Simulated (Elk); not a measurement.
Runs of Elk 11.2.3 (patched build) on Pt. The structure is cubic, space group Fm-3m (No. 225). The conventional cell has a = 3.922 Å, b = 3.922 Å, c = 3.922 Å, α = 90.00°, β = 90.00°, γ = 90.00°. Pt (site symmetry m-3m) has 12 Pt at 2.77 Å as nearest neighbours. 

```csv
task,level,potentials or basis,spin,smearing,tasks,muffin-tin radii,gmaxvr,lmaxapw,lmaxo,rgkmax,gap on the mesh (eV),V0 of scaled cells (Å³/atom),B0 (GPa)
single point,PBE,APW+lo converged,off,fermi-dirac 0.05 eV,"[0, 33, 43, 53]",Pt 2.45 bohr,20,10,8,10,none,-,-
equation of state,PBEsol,APW+lo converged,off,fermi-dirac 0.05 eV,-,Pt 2.45 bohr,20,10,8,10,-,15.05,286
equation of state,LDA,APW+lo converged,off,fermi-dirac 0.05 eV,-,Pt 2.45 bohr,20,10,8,10,-,(a),306
single point,PBE,APW+lo with extra local orbitals,off,fermi-dirac 0.05 eV,"[0, 33, 43, 53]",Pt 2.45 bohr,16,10,8,8,none,-,-
electric field gradients,PW91,APW+lo light,off,fermi-dirac 0.1 eV,"[0, 115, 110]",Pt 2.51 bohr,12,-,7,7,none,-,-
single point,PBE,APW+lo,off,fermi-dirac 0.05 eV,[0],Pt 2.45 bohr,14,9,8,8,none,-,-
```

Alike in all rows: cell as given; k mesh 12 × 12 × 12.

Task: Estimate the missing entries.

Result: (a) 14.77.

Caveats: quantities at the nuclei are uncertain in these runs (some runs); the basis is light, so values aren't converged (some runs).

A k mesh can miss the band edges, and the runs leave out spin-orbit coupling on Pt.

A gap of «none» marks a metal or a gap under the smearing width.

Not every run made on this cell is shown here.

Run times: 6 timed runs behind this took 8.3 s to 3 min of wall time each (median 21 s), on 2 to 4 threads of various AMD EPYC and Arm Neoverse processors. Among them: PBE single point (3 runs), 9.2 to 22 s each on 4 threads; PBEsol equation of state, 1.7 min on 2 threads; LDA equation of state, 3 min on 2 threads. Launch command of the longest: `OMP_NUM_THREADS=2 elk`. The times give a sense of scale, and aren't a controlled comparison. The hosts were shared, so the times are rough.
